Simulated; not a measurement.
**Ti: a line through a two-coordinate scan**

How does the energy of Ti (Fm-3m, No. 225; 1 atom in the cell) vary with volume per atom, at c/a of the conventional cell = 0.926?

Program: an electronic-structure code. Level of theory: DFT LDA, scalar-relativistic, plane waves, PAW. These are calculated values, not measurements.

26 further runs of the same task are left out: 26 set aside as unsound or not needed.

### 1 The system as given

Symmetry: Fm-3m, No. 225, cubic system. Conventional cell: a = 4.001 Å, b = 4.001 Å, c = 4.001 Å, α = 90.00°, β = 90.00°, γ = 90.00°. Around Ti (site symmetry m-3m) lie 12 Ti at 2.83 Å.

Coordinates:

```cif
data_structure
_symmetry_space_group_name_H-M 'Fm-3m'
_symmetry_Int_Tables_number 225
_cell_length_a 4.0011
_cell_length_b 4.0011
_cell_length_c 4.0011
_cell_angle_alpha 90.000
_cell_angle_beta 90.000
_cell_angle_gamma 90.000
_cell_volume 64.05
loop_
_atom_site_label
_atom_site_type_symbol
_atom_site_symmetry_multiplicity
_atom_site_Wyckoff_symbol
_atom_site_fract_x
_atom_site_fract_y
_atom_site_fract_z
_atom_site_occupancy
Ti1 Ti 4 a 0.00000 0.00000 0.00000 1
```

It is the result of an earlier relaxation at this level (volume 16.01 Å³/atom; gap on the mesh: none (metal)).

### 2 What is varied

The energy is mapped over volume and the cell's shape.

First coordinate, volume per atom: 7 values from 14.09 to 17.93 Å³. Second coordinate, c/a of the conventional cell: 9 values from 0.629 to 1.167.

Nothing else is relaxed (symmetry fixes all fractional coordinates). Energies count from the relaxed crystal. Points are written as (first, second).

### 3 The run at (14.09 Å³, 0.926)

The input, input.yaml:

```yaml
crystal:
  lattice:
    - [0.0, 1.9670429911, 1.8208916969]
    - [1.9670429911, 0.0, 1.8208916969]
    - [1.9670429911, 1.9670429911, 0.0]
  atoms:
    - { symbol: Ti, position: [0.0, 0.0, 0.0] }
basis:
  ecutwfc: 520.0
kpoints:
  mp_grid: { grid: [22, 22, 22] }
hamiltonian:
  xc: lda
  pseudopotentials: { kind: paw, paw: { folder: soft_1 } }
scf:
  occupations: { method: gaussian, width: 0.15 }
output:
  forces: true
  stress: true
  eigenvalues: true
```

The run is started by

```
$ dft run input.yaml --threads 1 --pin off --max-ram 2048MiB --backend cpu --events-out ev --progress --plain --runs-dir out
```

Standard output, cut to the lines that bear on the results:

```text
Warning: <dir> the record states the generating functional pbe (its physics header spells it `PBE`), which answers neither for hamiltonian.xc's functional nor for the lda family's — results may be inconsistent (PPs are generated against a specific XC)
Warning: RAYON_NUM_THREADS=1 ignored (pool sized by the plan → 1); use --threads N
[...]
Pseudopotentials: kind: paw
Pseudopotential: Ti, paw, valence charge 12, recommended cutoff 420 eV (normal), <dir>
Functional definition: SPW92
[...]
Crystal: 1 atoms, lattice volume = 14.091 Å³
Basis set: ecut = 520 eV, 371 PW (Γ)
Bands: 10, of which v1, the nominal top of the filled ones, is band 6 counted from 1 (5 counted from 0)
Symmetry: 16 space group operations
Space group: I4/mmm (ITA 139), of the structure as read, at distance tolerance 2.4e-5 Å
k-points: 834 of 10648
[...]
SCF iter   1: F=—  HF=-2450.303553 eV  |F-HF|=—  |Δ(HF+E_count)|=         —  Δρ=5.60e-2  dr2=4.12e-1  ethr=3.10e-3  ⟨swp⟩=4.4  Hψ=43423  notcnv=0
[...]
SCF iter   6: F=-2450.155609 eV  HF=-2450.155609 eV  |F-HF|=7.70e-10  |Δ(HF+E_count)|=   1.15e-7  Δρ=2.29e-6  dr2=6.07e-10  ethr=8.33e-10  ⟨swp⟩=5.0  Hψ=36641  notcnv=0
[...]
SCF converged after 6 iterations
Free energy (F): -2450.155609 eV
[...]
E sigma→0 (E₀):  -2450.147325 eV
Entropy (-TS):   -0.016569 eV (-16.569 meV/atom)
Fermi energy:    16.429474 eV
[...]
--- Forces (eV/Å), atoms counted from 1 ---
  atom   1  Ti     0.00000000    -0.00000000     0.00000000
[...]
--- Stress (GPa, compression-positive) ---
       18.568383      -0.000000      -0.000000
       -0.000000      18.568383       0.000000
       -0.000000       0.000000      20.509437
  P = ⅓ Tr σ = 19.2154 GPa (192.154 kbar)
--- Band table (eV; the first three rows and the last of 834) ---
  k-point 0: bands = ["-39.3667", "-15.1873", "-15.1873", "-15.1725", "10.0997", "17.1802", "17.1802", "17.9045", "19.0553", "19.9181"]
[...]
```

It took 3 s on 1 thread of AMD EPYC 9R45 (Zen 5), shared host; peak memory 0.47 GiB.

Energy on the map's scale: 112 meV/atom.

### 4 A further run, with the input changed

input.yaml, as its differences from that of step 3:

```diff
@@ -15,6 +15,6 @@
 scf:
-  occupations: { method: gaussian, width: 0.15 }
+  max_iter: 60
 output:
   forces: true
+  eigenvalues: true
   stress: true
-  eigenvalues: true
```

The run is started by

```
$ dft run input.yaml --threads 1 --pin off --max-ram 2048MiB --backend cpu --events-out ev --progress --plain --runs-dir out
```

Standard output:

```text
Error: YAML parse error: `scf.occupations.method` is required: fixed only where the cell keeps a band gap throughout the run, explicit beside scf.occupations.values (under evaluate: without them), else a smearing such as fermi_dirac (scf.occupations.width is optional; its entry in the input reference gives the default)
```

Wall time 0.02 s (1 thread of AMD EPYC 9R45 (Zen 5), shared host); peak memory 0.031 GiB.

### 5 Diagnosis

The run ended at the input check. It says: «`scf.occupations.method` is required: fixed only where the cell keeps a band gap throughout the run, explicit beside scf.occupations.values (under evaluate: without them) ...»

In the input, scf.occupations.method is missing; scf.occupations.width is missing. A block that this kind of run needs isn't there.

Remedy: set scf.occupations.method to gaussian and scf.occupations.width to 0.15.

### 6 Grid point (14.73 Å³, 0.926)

input.yaml, as its differences from that of step 3:

```diff
@@ -2,5 +2,5 @@
   lattice:
-    - [0.0, 1.9670429911, 1.8208916969]
-    - [1.9670429911, 0.0, 1.8208916969]
-    - [1.9670429911, 1.9670429911, 0.0]
+    - [0.0, 1.9964287571, 1.8480941004]
+    - [1.9964287571, 0.0, 1.8480941004]
+    - [1.9964287571, 1.9964287571, 0.0]
   atoms:
```

The run is started by

```
$ dft run input.yaml --threads 1 --pin off --max-ram 2048MiB --backend cpu --events-out ev --progress --plain --runs-dir out
```

Standard output, cut to the lines that bear on the results:

```text
[...]
SCF converged after 6 iterations
Free energy (F): -2450.216965 eV
[...]
E sigma→0 (E₀):  -2450.208136 eV
Entropy (-TS):   -0.017658 eV (-17.658 meV/atom)
Fermi energy:    15.611744 eV
[...]
--- Forces (eV/Å), atoms counted from 1 ---
  atom   1  Ti     0.00000000    -0.00000000    -0.00000000
[...]
--- Stress (GPa, compression-positive) ---
       10.964159       0.000000       0.000000
        0.000000      10.964159       0.000000
        0.000000       0.000000      13.102681
  P = ⅓ Tr σ = 11.6770 GPa (116.770 kbar)
--- Band table (eV; the first three rows and the last of 834) ---
  k-point 0: bands = ["-40.2298", "-16.1460", "-16.1460", "-16.1320", "9.3326", "16.3596", "16.3596", "17.0495", "18.1265", "18.9410"]
[...]
```

Run time: 3.1 s. Hardware: 1 thread of AMD EPYC 9R45 (Zen 5), shared host; peak memory 0.5 GiB.

On the map this point reads 50 meV/atom.

### 7 Grid point (15.37 Å³, 0.926)

input.yaml, as its differences from that of step 6:

```diff
@@ -2,5 +2,5 @@
   lattice:
-    - [0.0, 1.9964287571, 1.8480941004]
-    - [1.9964287571, 0.0, 1.8480941004]
-    - [1.9964287571, 1.9964287571, 0.0]
+    - [0.0, 2.0249301126, 1.8744778053]
+    - [2.0249301126, 0.0, 1.8744778053]
+    - [2.0249301126, 2.0249301126, 0.0]
   atoms:
```

The run is started by

```
$ dft run input.yaml --threads 1 --pin off --max-ram 2048MiB --backend cpu --events-out ev --progress --plain --runs-dir out
```

Standard output, cut to the lines that bear on the results:

```text
Warning: <dir> the record states the generating functional pbe (its physics header spells it `PBE`), which answers neither for hamiltonian.xc's functional nor for the lda family's — results may be inconsistent (PPs are generated against a specific XC)
Warning: RAYON_NUM_THREADS=1 ignored (pool sized by the plan → 1); use --threads N
[...]
[... 3 set-up lines as earlier in the session ...]
[...]
Crystal: 1 atoms, lattice volume = 15.372 Å³
Basis set: ecut = 520 eV, 411 PW (Γ)
Bands: 10, of which v1, the nominal top of the filled ones, is band 6 counted from 1 (5 counted from 0)
[... 1 set-up line as earlier in the session ...]
Space group: I4/mmm (ITA 139), of the structure as read, at distance tolerance 2.5e-5 Å
k-points: 834 of 10648
[...]
SCF iter   1: F=—  HF=-2450.422485 eV  |F-HF|=—  |Δ(HF+E_count)|=         —  Δρ=5.74e-2  dr2=4.90e-1  ethr=3.10e-3  ⟨swp⟩=4.4  Hψ=43771  notcnv=0
[...]
SCF iter   6: F=-2450.250620 eV  HF=-2450.250620 eV  |F-HF|=1.27e-9  |Δ(HF+E_count)|=   1.81e-7  Δρ=2.60e-6  dr2=8.73e-10  ethr=8.33e-10  ⟨swp⟩=5.1  Hψ=38635  notcnv=0
[...]
SCF converged after 6 iterations
Free energy (F): -2450.250620 eV
[...]
E sigma→0 (E₀):  -2450.241262 eV
Entropy (-TS):   -0.018717 eV (-18.717 meV/atom)
Fermi energy:    14.858919 eV
[...]
--- Forces (eV/Å), atoms counted from 1 ---
  atom   1  Ti    -0.00000000     0.00000000     0.00000000
[...]
--- Stress (GPa, compression-positive) ---
        4.609441       0.000000       0.000000
        0.000000       4.609441       0.000000
        0.000000       0.000000       6.850963
  P = ⅓ Tr σ = 5.3566 GPa (53.566 kbar)
--- Band table (eV; the first three rows and the last of 834) ---
  k-point 0: bands = ["-41.0354", "-17.0309", "-17.0309", "-17.0176", "8.6410", "15.5996", "15.5996", "16.2578", "17.2679", "18.0383"]
[...]
```

It took 3.3 s on 1 thread of AMD EPYC 9R45 (Zen 5), shared host; peak memory 0.52 GiB.

Energy on the map's scale: 17 meV/atom.

### 8 Grid point (16.01 Å³, 0.926)

input.yaml, as its differences from that of step 7:

```diff
@@ -2,5 +2,5 @@
   lattice:
-    - [0.0, 2.0249301126, 1.8744778053]
-    - [2.0249301126, 0.0, 1.8744778053]
-    - [2.0249301126, 2.0249301126, 0.0]
+    - [0.0, 2.0526860083, 1.9001714378]
+    - [2.0526860083, 0.0, 1.9001714378]
+    - [2.0526860083, 2.0526860083, 0.0]
   atoms:
@@ -20 +20,5 @@
   eigenvalues: true
+  write_density: true
+  write_potential: true
+  elf: true
+  volumetric_format: npy
```

The run is started by

```
$ dft run input.yaml --threads 1 --pin off --max-ram 2048MiB --backend cpu --events-out ev --progress --plain --runs-dir out
```

Standard output, cut to the lines that bear on the results:

```text
[...]
SCF converged after 6 iterations
Free energy (F): -2450.261096 eV
[...]
E sigma→0 (E₀):  -2450.251239 eV
Entropy (-TS):   -0.019713 eV (-19.713 meV/atom)
Fermi energy:    14.161968 eV
[...]
--- Forces (eV/Å), atoms counted from 1 ---
  atom   1  Ti     0.00000000     0.00000000     0.00000000
[...]
--- Stress (GPa, compression-positive) ---
       -0.725139       0.000000       0.000000
        0.000000      -0.725139       0.000000
        0.000000       0.000000       1.557124
  P = ⅓ Tr σ = 0.0356 GPa (0.356 kbar)
--- Band table (eV; the first three rows and the last of 834) ---
  k-point 0: bands = ["-41.7903", "-17.8522", "-17.8522", "-17.8394", "8.0130", "14.8921", "14.8921", "15.5206", "16.4698", "17.1999"]
[...]
```

Run time: 4.4 s. Hardware: 1 thread of AMD EPYC 9R45 (Zen 5), shared host; peak memory 0.51 GiB.

Axes a, b and c in the maps are those of this run's conventional cell (a, b, c = 2.903, 2.903, 3.800 Å).

Density in a lattice plane of the grid's cell (edges 2.90 and 3.80 Å, at 0.000 of the third edge), which holds Ti.

Values in e/Å³, 12 rows by 10 columns:
```
 8.90  6.55  2.54  0.58  0.26  0.21  0.26  0.58  2.54  6.55
 2.98  2.10  0.86  0.34  0.23  0.21  0.23  0.34  0.86  2.10
 0.44  0.37  0.28  0.23  0.22  0.22  0.22  0.23  0.28  0.37
 0.21  0.21  0.20  0.20  0.21  0.21  0.21  0.20  0.20  0.21
 0.18  0.18  0.19  0.19  0.20  0.21  0.20  0.19  0.19  0.18
 0.18  0.18  0.18  0.19  0.20  0.21  0.20  0.19  0.18  0.18
 0.18  0.18  0.19  0.19  0.20  0.21  0.20  0.19  0.19  0.18
 0.21  0.21  0.20  0.20  0.21  0.21  0.21  0.20  0.20  0.21
 0.44  0.37  0.28  0.23  0.22  0.22  0.22  0.23  0.28  0.37
 2.98  2.10  0.86  0.34  0.23  0.21  0.23  0.34  0.86  2.10
 8.90  6.55  2.54  0.58  0.26  0.21  0.26  0.58  2.54  6.55
12.27  9.38  3.83  0.78  0.27  0.21  0.27  0.78  3.83  9.38
```
Columns run along the first of these edges and rows up along the second, over one cell in 10 and 12 even steps from the bottom left corner. Atoms in the plane (fractional): Ti at (0.00, 0.00).

ELF in the same plane.

Values, 12 rows by 10 columns:
```
0.69 0.73 0.62 0.25 0.21 0.36 0.21 0.25 0.62 0.73
0.61 0.55 0.34 0.19 0.36 0.54 0.36 0.19 0.34 0.55
0.15 0.13 0.14 0.29 0.53 0.64 0.53 0.29 0.14 0.13
0.22 0.26 0.34 0.45 0.52 0.54 0.52 0.45 0.34 0.26
0.59 0.57 0.52 0.45 0.38 0.36 0.38 0.45 0.52 0.57
0.73 0.69 0.57 0.41 0.30 0.26 0.30 0.41 0.57 0.69
0.59 0.57 0.52 0.45 0.38 0.36 0.38 0.45 0.52 0.57
0.22 0.26 0.34 0.45 0.52 0.54 0.52 0.45 0.34 0.26
0.15 0.13 0.14 0.29 0.53 0.64 0.53 0.29 0.14 0.13
0.61 0.55 0.34 0.19 0.36 0.54 0.36 0.19 0.34 0.55
0.69 0.73 0.62 0.25 0.21 0.36 0.21 0.25 0.62 0.73
0.55 0.68 0.69 0.32 0.16 0.27 0.16 0.32 0.69 0.68
```
Columns run along the first of these edges and rows up along the second, over one cell in 10 and 12 even steps from the bottom left corner. Atoms in the plane (fractional): Ti at (0.00, 0.00).

Both are smooth fields of the valence electrons: close to the nuclei they are not physical.

Outside the cores ELF peaks at 0.73 between the atoms, 1.9 Å from Ti.

Energy on the map's scale: 6 meV/atom.

### 9 Point (16.65 Å³, 0.926)

The input, input.yaml:

```yaml
crystal:
  lattice:
    - [0.0, 2.0796842727, 1.9251637313]
    - [2.0796842727, 0.0, 1.9251637313]
    - [2.0796842727, 2.0796842727, 0.0]
  atoms:
    - { symbol: Ti, position: [0.0, 0.0, 0.0] }
basis:
  ecutwfc: 520.0
kpoints:
  mp_grid: { grid: [22, 22, 22] }
hamiltonian:
  xc: lda
  pseudopotentials: { kind: paw, paw: { folder: soft_1 } }
scf:
  occupations: { method: gaussian, width: 0.15 }
output:
  forces: true
  stress: true
  eigenvalues: true
```

The run is started by

```
$ dft run input.yaml --threads 1 --pin off --max-ram 2048MiB --backend cpu --events-out ev --progress --plain --runs-dir out
```

Standard output, cut to the lines that bear on the results:

```text
Warning: <dir> the record states the generating functional pbe (its physics header spells it `PBE`), which answers neither for hamiltonian.xc's functional nor for the lda family's — results may be inconsistent (PPs are generated against a specific XC)
Warning: RAYON_NUM_THREADS=1 ignored (pool sized by the plan → 1); use --threads N
[...]
[... 3 set-up lines as earlier in the session ...]
[...]
Crystal: 1 atoms, lattice volume = 16.653 Å³
Basis set: ecut = 520 eV, 459 PW (Γ)
Bands: 10, of which v1, the nominal top of the filled ones, is band 6 counted from 1 (5 counted from 0)
[... 1 set-up line as earlier in the session ...]
Space group: I4/mmm (ITA 139), of the structure as read, at distance tolerance 2.6e-5 Å
k-points: 834 of 10648
[...]
SCF iter   1: F=—  HF=-2450.442281 eV  |F-HF|=—  |Δ(HF+E_count)|=         —  Δρ=5.83e-2  dr2=5.65e-1  ethr=3.10e-3  ⟨swp⟩=4.4  Hψ=43910  notcnv=0
[...]
SCF iter   6: F=-2450.252051 eV  HF=-2450.252051 eV  |F-HF|=2.15e-9  |Δ(HF+E_count)|=   1.61e-7  Δρ=3.56e-6  dr2=1.74e-9  ethr=8.33e-10  ⟨swp⟩=5.1  Hψ=39225  notcnv=0
[...]
SCF converged after 6 iterations
Free energy (F): -2450.252051 eV
[...]
E sigma→0 (E₀):  -2450.241718 eV
Entropy (-TS):   -0.020666 eV (-20.666 meV/atom)
Fermi energy:    13.516463 eV
[...]
--- Forces (eV/Å), atoms counted from 1 ---
  atom   1  Ti     0.00000000     0.00000000    -0.00000000
[...]
--- Stress (GPa, compression-positive) ---
       -5.194099      -0.000000       0.000000
       -0.000000      -5.194099       0.000000
        0.000000       0.000000      -2.910646
  P = ⅓ Tr σ = -4.4329 GPa (-44.329 kbar)
--- Band table (eV; the first three rows and the last of 834) ---
  k-point 0: bands = ["-42.4970", "-18.6145", "-18.6145", "-18.6021", "7.4415", "14.2333", "14.2333", "14.8343", "15.7280", "16.4210"]
[...]
```

Wall time 3.5 s (1 thread of AMD EPYC 9R45 (Zen 5), shared host); peak memory 0.5 GiB.

On the map this point reads 15 meV/atom.

### 10 Point (17.93 Å³, 0.926)

input.yaml, as its differences from that of step 9:

```diff
@@ -2,5 +2,5 @@
   lattice:
-    - [0.0, 2.0796842727, 1.9251637313]
-    - [2.0796842727, 0.0, 1.9251637313]
-    - [2.0796842727, 2.0796842727, 0.0]
+    - [0.0, 2.1316977919, 1.973312646]
+    - [2.1316977919, 0.0, 1.973312646]
+    - [2.1316977919, 2.1316977919, 0.0]
   atoms:
```

The run is started by

```
$ dft run input.yaml --threads 1 --pin off --max-ram 2048MiB --backend cpu --events-out ev --progress --plain --runs-dir out
```

Standard output, cut to the lines that bear on the results:

```text
[...]
SCF converged after 6 iterations
Free energy (F): -2450.187401 eV
[...]
E sigma→0 (E₀):  -2450.176134 eV
Entropy (-TS):   -0.022533 eV (-22.533 meV/atom)
Fermi energy:    12.356485 eV
[...]
--- Forces (eV/Å), atoms counted from 1 ---
  atom   1  Ti     0.00000000     0.00000000     0.00000000
[...]
--- Stress (GPa, compression-positive) ---
      -12.074503      -0.000000       0.000000
       -0.000000     -12.074503       0.000000
        0.000000       0.000000      -9.849889
  P = ⅓ Tr σ = -11.3330 GPa (-113.330 kbar)
--- Band table (eV; the first three rows and the last of 834) ---
  k-point 0: bands = ["-43.7831", "-19.9875", "-19.9875", "-19.9757", "6.4390", "13.0411", "13.0411", "13.5924", "14.3887", "15.0163"]
[...]
```

It took 3.6 s on 1 thread of AMD EPYC 9R45 (Zen 5), shared host; peak memory 0.54 GiB.

On the map this point reads 80 meV/atom.

### 11 Results

```
volume per atom (Å³)  step  energy (meV/atom)  slope (meV/atom per Å³)  pressure (GPa)
               14.09     3                112                     −120            19.2
               14.73     6                 50                      −73            11.7
               15.37     7                 17                      −33             5.4
               16.01     8                  6                        0             0.0
               16.65     9                 15                       28            −4.4
               17.29     –                 41                       51            −8.2
               17.93    10                 80                       71           −11.3
```

Energies count from the relaxed crystal. Rows without a step come from runs not printed here or follow by symmetry. Slopes come from the forces (and the stress, where the cell changes), not from differences of energies.

```csv
run,outcome
"step 4, run with method left out, width left out (against step 3)",refused
```

What this shows: Along the line the energy is lowest at 16.01 Å³, 6 meV/atom from the zero. A fit to energies and slopes at the lowest point and its two neighbours puts the minimum at 16.019 Å³, with a curvature of about 47 meV/atom per (Å³)². V·d²E/dV² there is about 120 GPa, a bulk modulus under this line's constraint. The well is lopsided: two grid steps out, the energy rises by 44 meV/atom towards smaller values and 35 meV/atom towards larger ones. The highest point computed, at 14.09 Å³, lies 105 meV/atom above the lowest. This is one cut through a surface in two coordinates; the map's lowest point lies off it.
